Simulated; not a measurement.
Crystal: SiO2.

```xyz
12
Lattice="8.2771 0.0000 0.0000 0.0000 4.4043 2.4810 0.0000 -4.4043 2.4810" Properties=species:S:1:pos:R:3 pbc="T T T"
Si    0.5187    1.4465    2.4589
Si    4.6573   -1.4465    2.4589
Si    3.6198    1.4465    2.4589
Si    7.7583   -1.4465    2.4589
O     7.9185    1.9088    3.7283
O     4.1385    0.0000    1.9679
O     0.3586   -1.9088    3.7283
O     6.2078   -1.3758    2.8908
O     3.7800   -1.9088    3.7283
O     2.0693    1.3758    2.8908
O     4.4971    1.9088    3.7283
O     0.0000    0.0000    1.9679
```

The cell comes from a database or a generator and needn't be the stable form of this composition.

Base run:

| Property | Result |
| --- | --- |
| Program | unnamed code |
| Functional | LDA |
| Potentials or basis | built-in PAW |
| Cutoff | 420 eV (not typed: the program's choice for these potentials) |
| k mesh | 4 × 6 × 6 |
| Occupations | fermi-dirac, width 0.05 eV |
| Spin | no spin polarisation |

Its results: band gap on the k mesh 5.58 eV, direct; pressure -1.5 GPa; largest force 0.104 eV/Å.

**Question.** After a change of settings the same cell gave: band gap on the k mesh 6.42 eV, direct; pressure 0.1 GPa; largest force 0.019 eV/Å. Which change was it?
A. functional from LDA to PBE; cutoff from 420 eV (not typed: the program's choice for these potentials) to 250 eV
B. functional from LDA to PBEsol
C. functional from LDA to r2SCAN; cutoff from 420 eV (not typed: the program's choice for these potentials) to 500 eV (not typed: the program's choice for these potentials)
D. functional from LDA to PBE; k mesh from 4 × 6 × 6 to 2 × 3 × 3

**Answer.** C.

r2SCAN gives the wider gap, since meta-GGAs in the generalised Kohn-Sham scheme recover part of the derivative discontinuity.

Caveats: the PAW data sets come from PBE, with cores solved anew for the run's functional, which leaves a small shift of forces and pressure.

Wall time of the runs with 12 atoms in the input: PBE single point (2 runs), 2 to 6.1 s each; PBEsol band structure, 38 s; r2SCAN band structure, 60 s; LDA band structure, 64 s. They ran on 4 threads of Arm Neoverse V1. Launch command: `dft run input.yaml --threads 4 --pin off --max-ram 11264MiB --backend cpu --events-out ev --progress --plain --runs-dir out`. This isn't a like-for-like benchmark. The hosts were shared, and the program was a development build.
